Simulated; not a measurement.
The system is LaBi.

```
CELL_PARAMETERS angstrom
0.00000 3.28250 3.28250
3.28250 0.00000 3.28250
3.28250 3.28250 0.00000
ATOMIC_POSITIONS crystal
Bi 0.50000 0.50000 0.50000
La 0.00000 0.00000 0.00000
```

Base run:

```yaml
Program: an electronic-structure code
Functional: LDA
Potentials_or_basis: built-in PAW
Cutoff: "420 eV (not typed: the program's choice for these potentials)"
k_mesh: 7 × 7 × 7
Occupations: fermi-dirac, width 0.05 eV
Spin: no spin polarisation
```

Its results: band gap on the k mesh none (metal or under the smearing width); pressure -1.5 GPa.

After a change of settings the same cell gave: band gap on the k mesh none (metal or under the smearing width); pressure -0.2 GPa. Which change was it?
A. functional from LDA to B3LYP; k mesh from 7 × 7 × 7 to 4 × 4 × 4
B. functional from LDA to PBEsol
C. functional from LDA to PBE; occupations from fermi-dirac, width 0.05 eV to gaussian, width 0.011 eV
D. k mesh from 7 × 7 × 7 to 5 × 5 × 5; spin from no spin polarisation to spin-orbit coupling, no magnetisation; potential files from those of the base run to others of the same set

B.

PBEsol binds less tightly than LDA, so the same cell stands under more pressure.

Caveats: spin-orbit coupling is left out, which moves the levels of the heavy elements; the PAW data sets come from PBE, with cores solved anew for the run's functional, which leaves a small shift of forces and pressure.

Time and hardware: 8 timed runs behind this (inputs of 2 atoms) took 0.99 to 26 s of wall time each (median 9.5 s), on 2 threads of Arm Neoverse V1 or Arm Neoverse V2. For example: PBE single point, 0.99 s; PBEsol band structure, 3 s; LDA band structure, 4.2 s; LDA band structure with spin-orbit coupling, 24 s. The times give a sense of scale, and aren't a controlled comparison. The hosts were shared with other jobs. The program was a development build.
